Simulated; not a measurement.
# MgSe (Fm-3m): a series of runs

The runs below take MgSe through relaxation of cell and atoms, with revPBE+D3(BJ), revPBE+D4, BLYP+D3(BJ), BLYP+D4.

Everything below comes from runs of the program. Logs are shortened: lines on timing, memory, paths and dates and some standing lists are left out, and cuts for length are marked.

### 1 Starting point

The structure is cubic, space group Fm-3m (No. 225). The conventional cell has a = 5.451 Å, b = 5.451 Å, c = 5.451 Å, α = 90.00°, β = 90.00°, γ = 90.00°. Se (site symmetry m-3m) has 6 Mg at 2.73 Å as nearest neighbours. Mg (site symmetry m-3m) has 6 Se at 2.73 Å as nearest neighbours.

### 2 Relaxation of cell and atoms, revPBE+D3(BJ)

input.yaml

```yaml
crystal:
  lattice:
    - [0.0, 2.7255, 2.7255]
    - [2.7255, 0.0, 2.7255]
    - [2.7255, 2.7255, 0.0]
  atoms:
    - { symbol: Se, position: [0.5, 0.5, 0.5] }
    - { symbol: Mg, position: [0.0, 0.0, 0.0] }
hamiltonian:
  xc: revpbe
  pseudopotentials: { kind: paw }
  dispersion: d3bj
kpoints:
  mp_grid: { grid: [8, 8, 8] }
scf:
  occupations: { method: fermi_dirac, width: 0.05 }
output:
  forces: true
  stress: true
  eigenvalues: true
  write_density: true
  write_potential: true
  elf: true
  volumetric_format: npy
relax:
  f_tol: 0.01
  max_steps: 40
  cell: { stress_tol: 0.05 }
```

Potentials or basis: built-in PAW.

The run is started by

```
> dft run input.yaml --threads 2 --pin off --max-ram 5632MiB --backend cpu --events-out ev --progress --plain --runs-dir out
```

Standard output:

```text
Warning: RAYON_NUM_THREADS=2 ignored (pool sized by the plan → 2); use --threads N
Engine: dft, x86_64-unknown-linux-gnu
Pseudopotentials: kind: paw
Pseudopotential: Se, paw, valence charge 16, recommended cutoff 420 eV (normal), Se.paw
Pseudopotential: Mg, paw, valence charge 10, recommended cutoff 420 eV (normal), Mg.paw
Functional definition: revPBE
  parameter kappa = 1.245
  parameter beta = 0.06672455060314922
  exchange = pbe_x(kappa = kappa, mu = beta*pi^2/3)
  correlation = pbe_c(beta = beta)
Crystal: 2 atoms, lattice volume = 40.492 Å³
Basis set: ecut = 420 eV, 749 PW (Γ), exchange–correlation on 54×54×54 points (8 copies of the dense FFT grid, shifted against one another)
Bands: 17, of which v1, the nominal top of the filled ones, is band 13 counted from 1 (12 counted from 0)
Symmetry: 48 space group operations
Space group: Fm-3m (ITA 225), of the structure as read, at distance tolerance 3.4e-5 Å
k-points: 29 of 512
Non-local potential: Se, projectors of the file, l = 0: 2, l = 1: 2, l = 2: 3, l = 3: 1
Non-local potential: Mg, projectors of the file, l = 0: 3, l = 1: 2, l = 2: 1
PAW form: soft (Blöchl's): semilocal exchange-correlation on the pseudo side does not see the compensation charge
PAW frozen core: Se, regenerated for the run's functional, and the local potential with it (the file was generated under x = pbe(κ = 0.804, μ = 0.2195149727645171), c = pbe(β = 0.06672455060314922))
PAW frozen core: Mg, regenerated for the run's functional, and the local potential with it (the file was generated under x = pbe(κ = 0.804, μ = 0.2195149727645171), c = pbe(β = 0.06672455060314922))
PAW one-centre angular grid: Se, 590 points (default); XC on 64 Gauss nodes
PAW one-centre angular grid: Mg, 110 points (default); XC on 64 Gauss nodes
Initial density: superposition of atomic densities (neutral atoms: chi_scale 0, normalization atom), corrected by the library's trained network
Initial wavefunctions: pseudopotential atomic-orbital guess
Functional: x = revpbe(κ = 1.245, μ = 0.2195149727645171), c = pbe(β = 0.06672455060314922)
SCF iter   1: F=—  HF=-7403.103647 eV  |F-HF|=—  |Δ(HF+E_count)|=         —  Δρ=1.97e-3  dr2=6.79e-4  ethr=1.77e-3  ⟨swp⟩=5.8  Hψ=2389  notcnv=0
preconditioner: auto → none  [insulator: Δε(μ)=1.934 eV  Ē_g=11.332 eV  σ=0.050 eV  W_gap=1.00  n_scr=14 (ndim 8)  ℏωp=16.5 eV  f_vac=0.000  D(μ)=0.00/eV (n_scr^D=0)  ε∞_Penn≈3.1]
SCF iter   2: F=—  HF=-7403.102774 eV  |F-HF|=—  |Δ(HF+E_count)|=   8.73e-4  Δρ=8.59e-4  dr2=2.19e-4  ethr=2.61e-6  ⟨swp⟩=2.0  Hψ=1082  notcnv=0
SCF iter   3: F=—  HF=-7403.102731 eV  |F-HF|=—  |Δ(HF+E_count)|=   4.29e-5  Δρ=2.43e-4  dr2=1.70e-5  ethr=8.43e-7  ⟨swp⟩=3.0  Hψ=870  notcnv=0
SCF iter   4: F=—  HF=-7403.102749 eV  |F-HF|=—  |Δ(HF+E_count)|=   1.79e-5  Δρ=6.85e-5  dr2=1.94e-6  ethr=6.54e-8  ⟨swp⟩=2.7  Hψ=873  notcnv=0
iter 5 did not close the SCF: its close was put off for the readings that it lacked (scf_convergence_deferred on its scf_iter line)
SCF iter   5: F=-7403.102750 eV  HF=-7403.102750 eV  |F-HF|=2.40e-8  |Δ(HF+E_count)|=   7.56e-7  Δρ=7.94e-6  dr2=1.03e-8  ethr=7.45e-9  ⟨swp⟩=2.0  Hψ=581  notcnv=0
SCF iter   6: F=-7403.102750 eV  HF=-7403.102750 eV  |F-HF|=2.12e-9  |Δ(HF+E_count)|=   2.88e-8  Δρ=1.82e-6  dr2=4.48e-10  ethr=3.96e-11  ⟨swp⟩=5.1  Hψ=2734  notcnv=0
SCF 1 converged in 6 iterations: F = -7403.102750 eV  dr2 = 4.48e-10
relax step   1: F+E_penalty+E_count = -7403.10274991 eV  Δ(F+E_penalty+E_count) = +0.000e0 eV  max|allowed force component| = 9.203e-31 eV/Å  Δτ_max = 0.0000 Å  P = -2.318 GPa  Ω = 40.492 Å³  (6 SCF iters, dr2 threshold 1.00e-7 eV, accepted)
Crystal: 2 atoms, lattice volume = 38.746 Å³
Initial density: handed on by an earlier stage of this run
Initial wavefunctions: those handed on with the density
iter 1 solved again at ethr=4.37e-6 eV; its pass at ethr=3.10e-3 eV (dr2=1.14e-3 eV) is discarded
SCF iter   1: F=—  HF=-7403.113269 eV  |F-HF|=—  |Δ(HF+E_count)|=         —  Δρ=1.51e-3  dr2=1.13e-3  ethr=4.37e-6  ⟨swp⟩=1.4  Hψ=2970  notcnv=0
preconditioner: auto → none  [insulator: Δε(μ)=1.975 eV  Ē_g=11.581 eV  σ=0.050 eV  W_gap=1.00  n_scr=14 (ndim 8)  ℏωp=16.9 eV  f_vac=0.000  D(μ)=0.00/eV (n_scr^D=0)  ε∞_Penn≈3.1]
SCF iter   2: F=—  HF=-7403.112712 eV  |F-HF|=—  |Δ(HF+E_count)|=   5.57e-4  Δρ=6.91e-4  dr2=1.58e-4  ethr=4.35e-6  ⟨swp⟩=2.0  Hψ=800  notcnv=0
SCF iter   3: F=—  HF=-7403.112718 eV  |F-HF|=—  |Δ(HF+E_count)|=   5.97e-6  Δρ=2.34e-4  dr2=1.32e-5  ethr=6.09e-7  ⟨swp⟩=2.6  Hψ=738  notcnv=0
SCF iter   4: F=—  HF=-7403.112724 eV  |F-HF|=—  |Δ(HF+E_count)|=   5.45e-6  Δρ=4.32e-5  dr2=9.09e-7  ethr=5.08e-8  ⟨swp⟩=2.0  Hψ=839  notcnv=0
SCF iter   5: F=-7403.112724 eV  HF=-7403.112724 eV  |F-HF|=4.01e-8  |Δ(HF+E_count)|=   1.97e-7  Δρ=1.29e-5  dr2=3.40e-8  ethr=7.69e-10  ⟨swp⟩=9.3  Hψ=3949  notcnv=0
SCF 2 converged in 5 iterations: F = -7403.112724 eV  dr2 = 3.40e-8
relax step   2: F+E_penalty+E_count = -7403.11272410 eV  Δ(F+E_penalty+E_count) = -9.974e-3 eV  max|allowed force component| = 2.301e-31 eV/Å  Δτ_max = 0.0000 Å  P = +0.611 GPa  Ω = 38.746 Å³  energy of the carried Pulay correction = +7.020e-5 eV  (5 SCF iters, dr2 threshold 2.00e-7 eV, accepted)
Crystal: 2 atoms, lattice volume = 39.098 Å³
iter 1 solved again at ethr=1.80e-7 eV; its pass at ethr=3.10e-3 eV (dr2=4.67e-5 eV) is discarded
SCF iter   1: F=—  HF=-7403.113348 eV  |F-HF|=—  |Δ(HF+E_count)|=         —  Δρ=3.07e-4  dr2=4.83e-5  ethr=1.80e-7  ⟨swp⟩=2.0  Hψ=2876  notcnv=0
preconditioner: auto → none  [insulator: Δε(μ)=2.003 eV  Ē_g=11.547 eV  σ=0.050 eV  W_gap=1.00  n_scr=14 (ndim 8)  ℏωp=16.8 eV  f_vac=0.000  D(μ)=0.00/eV (n_scr^D=0)  ε∞_Penn≈3.1]
SCF iter   2: F=—  HF=-7403.113339 eV  |F-HF|=—  |Δ(HF+E_count)|=   9.19e-6  Δρ=1.42e-4  dr2=6.84e-6  ethr=1.80e-7  ⟨swp⟩=2.0  Hψ=696  notcnv=0
SCF iter   3: F=—  HF=-7403.113338 eV  |F-HF|=—  |Δ(HF+E_count)|=   6.77e-7  Δρ=4.72e-5  dr2=5.49e-7  ethr=2.63e-8  ⟨swp⟩=2.5  Hψ=713  notcnv=0
SCF iter   4: F=-7403.113338 eV  HF=-7403.113338 eV  |F-HF|=1.02e-8  |Δ(HF+E_count)|=   1.79e-7  Δρ=8.75e-6  dr2=3.85e-8  ethr=7.69e-10  ⟨swp⟩=9.3  Hψ=3619  notcnv=0
SCF 3 converged in 4 iterations: F = -7403.113338 eV  dr2 = 3.85e-8
  Residual-converged pass: ⟨swp⟩=1.0  Hψ=609  notcnv=0  max |occ|·‖R‖ = 6.8e-9 eV (tolerance 1.0e-8 eV)  dr2=3.85e-8  dr2_onsite=2.08e-8  max |Δocc| = 5.2e-19
relax step   3: F+E_penalty+E_count = -7403.11333805 eV  Δ(F+E_penalty+E_count) = -6.140e-4 eV  max|allowed force component| = 1.307e-31 eV/Å  Δτ_max = 0.0000 Å  P = -0.034 GPa  Ω = 39.098 Å³  energy of the carried Pulay correction = +5.581e-5 eV  (4 SCF iters, dr2 threshold 2.00e-7 eV, accepted)
Initial wavefunctions: pseudopotential atomic-orbital guess (no wavefunctions were taken with the density)
iter 1 solved again at ethr=3.01e-7 eV; its pass at ethr=3.10e-3 eV (dr2=7.82e-5 eV) is discarded
SCF iter   1: F=—  HF=-7403.113258 eV  |F-HF|=—  |Δ(HF+E_count)|=         —  Δρ=1.79e-5  dr2=5.23e-8  ethr=3.01e-7  ⟨swp⟩=3.0  Hψ=3528  notcnv=0
eigensolver tolerance schedule: the retry pair's looser diagonalisation over-reported the residual by 1494.55 of it (diagonalisation noise at 0.17 of the residual, at the tolerance the schedule requests for it); recorded, not acted on — ethr = c·dr2/N_el stays at c = 1.0e-1
preconditioner: auto → none  [insulator: Δε(μ)=1.996 eV  Ē_g=11.543 eV  σ=0.050 eV  W_gap=1.00  n_scr=14 (ndim 8)  ℏωp=16.8 eV  f_vac=0.000  D(μ)=0.00/eV (n_scr^D=0)  ε∞_Penn≈3.1]
SCF iter   2: F=—  HF=-7403.113271 eV  |F-HF|=—  |Δ(HF+E_count)|=   1.36e-5  Δρ=8.85e-6  dr2=6.87e-9  ethr=2.01e-10  ⟨swp⟩=2.2  Hψ=876  notcnv=0
SCF iter   3: F=—  HF=-7403.113271 eV  |F-HF|=—  |Δ(HF+E_count)|=   2.56e-8  Δρ=1.81e-6  dr2=6.77e-10  ethr=2.64e-11  ⟨swp⟩=2.7  Hψ=844  notcnv=0
SCF iter   4: F=—  HF=-7403.113271 eV  |F-HF|=—  |Δ(HF+E_count)|=   1.12e-9  Δρ=5.14e-7  dr2=3.90e-11  ethr=2.61e-12  ⟨swp⟩=2.1  Hψ=839  notcnv=0
SCF iter   5: F=-7403.113271 eV  HF=-7403.113271 eV  |F-HF|=1.82e-12  |Δ(HF+E_count)|=  9.37e-11  Δρ=7.28e-8  dr2=1.20e-12  ethr=1.00e-12  ⟨swp⟩=5.5  Hψ=1925  notcnv=0
SCF 4 converged in 5 iterations: F = -7403.113271 eV  dr2 = 1.20e-12
relax step   4: F+E_penalty+E_count = -7403.11327122 eV  Δ(F+E_penalty+E_count) = +6.684e-5 eV  max|allowed force component| = 3.944e-31 eV/Å  Δτ_max = 0.0000 Å  P = -0.032 GPa  Ω = 39.098 Å³  stress off target by 3.20e-2 GPa  SCF on the basis re-selected at this cell (its energy is not comparable with the rows above)  (5 SCF iters)
basis re-selected at this cell: Δ(F+E_penalty+E_count) = +6.684e-5 eV, ΔP = +0.002 GPa vs the last step (what re-selecting the basis moved, of the pressure what is left beyond the Pulay correction that the steps carried, after the strain that the cell walked since its last selection, with what the two solves' SCF thresholds leave and, on support functions, any second-order correction that the steps lacked; it is no measure of the basis error at this ecutwfc). This SCF's stress stands 3.20e-2 GPa from its target on what of the cell is left free (relax.cell.stress_tol is 5.00e-2 GPa) and its largest allowed force component is 3.94e-31 eV/Å (relax.f_tol is 1.00e-2 eV/Å): within both
SCF converged after 5 iterations
Free energy (F): -7403.113271 eV
Harris-Foulkes:  -7403.113271 eV  (|F-HF|=1.82e-12)
Internal energy: -7403.113271 eV  (E = F + TS)
E sigma→0 (E₀):  -7403.113271 eV
Fermi energy:    9.323658 eV
--- Per-component energies (eV) ---
  E_band       = -687.027106
  E_kinetic    = 197.773647
  E_local      = -3771.911587  (includes V_loc(G=0)·N_el)
  E_nonlocal   = -502.861281
  E_hartree    = 1667.032147
  E_xc         = -135.419950
  E_vxc        = -138.287637  (∫ρ·V_xc dr)
  E_paw        = -2208.810319  (= ΣΔE_a)
  E_vpaw       = 194.196074  (= ΣTr[D̂ρ^β])
  E_aug_tail   = -0.000605  (compensation charges beyond the density's cutoff)
  E_ewald      = -2647.196550
  E_disp       = -1.502981  (pairwise vdW)
  E_core_change = -0.215793  (= ΣΔE_core)
  E_smearing   = -0.000000  (= −TS)
  E_closure    = -0.000000  (closes the sum)
  Σ components = -7403.113271   (vs F -7403.113271, Δ=0.00e0)
--- Forces (eV/Å), atoms counted from 1 ---
  atom   1  Se     0.00000000     0.00000000     0.00000000
  atom   2  Mg    -0.00000000     0.00000000     0.00000000
  max |Σ_I F_I| component: 5.83e-31 eV/Å
--- Stress (GPa, compression-positive) ---
       -0.031950       0.000000      -0.000000
        0.000000      -0.031950      -0.000000
       -0.000000       0.000000      -0.031950
  P = ⅓ Tr σ = -0.0320 GPa (-0.320 kbar)
--- Band table (eV; the first three rows and the last of 29) ---
  k-point 0: bands = ["-67.1120", "-37.8964", "-37.8964", "-37.8895", "-37.8895", "-37.8895", "-33.7252", "-33.7252", "-33.7252", "-4.8168", "8.3059", "8.3059", "8.3059", "11.2775", "15.7445", "15.7445", "15.7445"]
  k-point 1: bands = ["-67.1120", "-37.8965", "-37.8965", "-37.8895", "-37.8894", "-37.8894", "-33.7258", "-33.7252", "-33.7252", "-4.6751", "7.0857", "8.1969", "8.1969", "12.2053", "15.4628", "15.9941", "15.9941"]
  k-point 2: bands = ["-67.1119", "-37.8966", "-37.8966", "-37.8894", "-37.8893", "-37.8893", "-33.7273", "-33.7252", "-33.7252", "-4.2934", "5.2275", "7.9618", "7.9618", "12.6333", "15.4998", "15.4998", "16.3459"]
  k-point 28: bands = ["-67.1118", "-37.8965", "-37.8964", "-37.8892", "-37.8892", "-37.8887", "-33.7278", "-33.7278", "-33.7265", "-3.2237", "4.8462", "4.8462", "5.6814", "13.0871", "15.5201", "15.9630", "15.9630"]
--- Relaxed structure (3 steps of the walk, 3 accepted, 1 SCFs on fresh bases) ---
  F+E_penalty+E_count = -7403.11327122 eV   max|allowed force component| = 3.944e-31 eV/Å   (the final SCF, on the basis selected at the relaxed cell)
  cell:  # Å, volume = 39.0977 Å³
    - [1.847072361924651e-34, 2.6938520857293935, 2.6938520857293935]
    - [2.6938520857293935, 3.318641663463663e-34, 2.6938520857293935]
    - [2.6938520857293935, 2.6938520857293935, -5.665795116192241e-35]
  atoms:
    - { symbol: Se, position: [0.5, 0.5, 0.5] }
    - { symbol: Mg, position: [1.0363959830372212e-33, -1.2248316163167159e-33, -8.479603497577262e-34] }
```

It took 1.2 s on 2 threads of AMD EPYC 9R45 (Zen 5), shared host; peak memory 0.39 GiB.

Results:

```yaml
Free_energy: -7403.1133 eV
Relaxed_volume: 19.55 Å³/atom
Relaxed_cell: a = 3.810 Å, b = 3.810 Å, c = 3.810 Å, α = 60.00°, β = 60.00°, γ = 60.00°
Space_group_after_relaxing_to_0.05_Å: Fm-3m (No. 225)
Energy_gained_by_relaxing: 5.3 meV/atom
Ionic_steps: 4
Pressure_after_relaxing: 0.0 GPa
Band_gap_on_the_k_mesh: 2.00 eV, indirect (least direct gap 2.97 eV)
```

The path:
| step | energy change (eV) | largest force (eV/Å) | volume (Å³) |
| --- | --- | --- | --- |
| 1 | 0.0000 | 0.0000 | 40.49 |
| 2 | -0.0100 | 0.0000 | 38.75 |
| 3 | -0.0106 | 0.0000 | 39.10 |
| 4 | -0.0105 | 0.0000 | 39.10 |

Final structure:
```
Se Mg
1.0
     0.00000    2.69385    2.69385
     2.69385    0.00000    2.69385
     2.69385    2.69385    0.00000
Se Mg
1 1
Cartesian
  2.6939 2.6939 2.6939
  0.0000 0.0000 0.0000
```

Caveat: the plane-wave basis is chosen anew once the cell has moved, so the energies of steps on either side of that aren't comparable; the PAW data sets come from PBE, with cores solved anew for the run's functional, which leaves a small shift of forces and pressure. A k mesh can miss the band edges.

### 3 Relaxation of cell and atoms, revPBE+D4

input.yaml, as its differences from that of step 2:

```diff
@@ -11,3 +11,3 @@
   pseudopotentials: { kind: paw }
-  dispersion: d3bj
+  dispersion: d4
 kpoints:
@@ -20,6 +20,2 @@
   eigenvalues: true
-  write_density: true
-  write_potential: true
-  elf: true
-  volumetric_format: npy
 relax:
```

Potentials or basis: built-in PAW.

The run is started by

```
> dft run input.yaml --threads 2 --pin off --max-ram 5632MiB --backend cpu --events-out ev --progress --plain --runs-dir out
```

Standard output:

```text
Warning: RAYON_NUM_THREADS=2 ignored (pool sized by the plan → 2); use --threads N
Engine: dft, x86_64-unknown-linux-gnu
Pseudopotentials: kind: paw
Pseudopotential: Se, paw, valence charge 16, recommended cutoff 420 eV (normal), Se.paw
Pseudopotential: Mg, paw, valence charge 10, recommended cutoff 420 eV (normal), Mg.paw
Functional definition: revPBE
  parameter kappa = 1.245
  parameter beta = 0.06672455060314922
  exchange = pbe_x(kappa = kappa, mu = beta*pi^2/3)
  correlation = pbe_c(beta = beta)
Crystal: 2 atoms, lattice volume = 40.492 Å³
Basis set: ecut = 420 eV, 749 PW (Γ), exchange–correlation on 54×54×54 points (8 copies of the dense FFT grid, shifted against one another)
Bands: 17, of which v1, the nominal top of the filled ones, is band 13 counted from 1 (12 counted from 0)
Symmetry: 48 space group operations
[... 83 lines left out ...]
       -0.000000      -0.003676      -0.000000
       -0.000000       0.000000      -0.003676
  P = ⅓ Tr σ = -0.0037 GPa (-0.037 kbar)
--- Band table (eV; the first three rows and the last of 29) ---
  k-point 0: bands = ["-67.4424", "-38.1657", "-38.1657", "-38.1592", "-38.1592", "-38.1592", "-34.0555", "-34.0555", "-34.0555", "-4.9830", "8.0113", "8.0113", "8.0113", "10.8292", "15.4594", "15.4594", "15.4594"]
  k-point 1: bands = ["-67.4424", "-38.1658", "-38.1658", "-38.1592", "-38.1591", "-38.1591", "-34.0561", "-34.0556", "-34.0556", "-4.8466", "6.8073", "7.9073", "7.9073", "11.7672", "15.1597", "15.6965", "15.6965"]
  k-point 2: bands = ["-67.4423", "-38.1658", "-38.1658", "-38.1591", "-38.1590", "-38.1590", "-34.0574", "-34.0556", "-34.0556", "-4.4806", "4.9942", "7.6825", "7.6825", "12.2671", "15.1755", "15.1755", "15.9268"]
  k-point 28: bands = ["-67.4422", "-38.1658", "-38.1657", "-38.1589", "-38.1589", "-38.1585", "-34.0579", "-34.0579", "-34.0567", "-3.4642", "4.6538", "4.6538", "5.4548", "12.7066", "15.1441", "15.6379", "15.6379"]
--- Relaxed structure (3 steps of the walk, 3 accepted, 1 SCFs on fresh bases) ---
  F+E_penalty+E_count = -7402.71987097 eV   max|allowed force component| = 3.616e-31 eV/Å   (the final SCF, on the basis selected at the relaxed cell)
  cell:  # Å, volume = 39.9737 Å³
    - [-5.238679371320778e-34, 2.713823470190989, 2.713823470190989]
    - [2.713823470190989, -2.436224753228204e-34, 2.713823470190989]
    - [2.713823470190989, 2.713823470190989, -3.82152902467169e-35]
  atoms:
    - { symbol: Se, position: [0.5, 0.5, 0.5] }
    - { symbol: Mg, position: [4.710890831987377e-34, -3.4153958531908502e-34, -2.473217686793379e-34] }
```

It took 1.2 s on 2 threads of AMD EPYC 9R45 (Zen 5), shared host; peak memory 0.39 GiB.

What came out:

| Quantity | Value |
| --- | --- |
| Free energy | -7402.7199 eV |
| Relaxed volume | 19.99 Å³/atom |
| Relaxed cell | a = 3.838 Å, b = 3.838 Å, c = 3.838 Å, α = 60.00°, β = 60.00°, γ = 60.00° |
| Space group after relaxing (to 0.05 Å) | Fm-3m (No. 225) |
| Energy gained by relaxing | 0.7 meV/atom |
| Ionic steps | 4 |
| Pressure after relaxing | 0.0 GPa |
| Band gap on the k mesh | 1.96 eV, indirect (least direct gap 2.82 eV) |

The path:
```tsv
step	energy change (eV)	largest force (eV/Å)	volume (Å³)
1	0.0000	0.0000	40.49
2	-0.0013	0.0000	39.85
3	-0.0014	0.0000	39.97
4	-0.0014	0.0000	39.97
```

Final structure:
```
Se Mg
1.0
     0.00000    2.71382    2.71382
     2.71382    0.00000    2.71382
     2.71382    2.71382    0.00000
Se Mg
1 1
Cartesian
  2.7138 2.7138 2.7138
  0.0000 0.0000 0.0000
```

Caveat: the plane-wave basis is chosen anew once the cell has moved, so the energies of steps on either side of that aren't comparable; the PAW data sets come from PBE, with cores solved anew for the run's functional, which leaves a small shift of forces and pressure. A k mesh can miss the band edges.

(Part 1 of 2 ends here.)
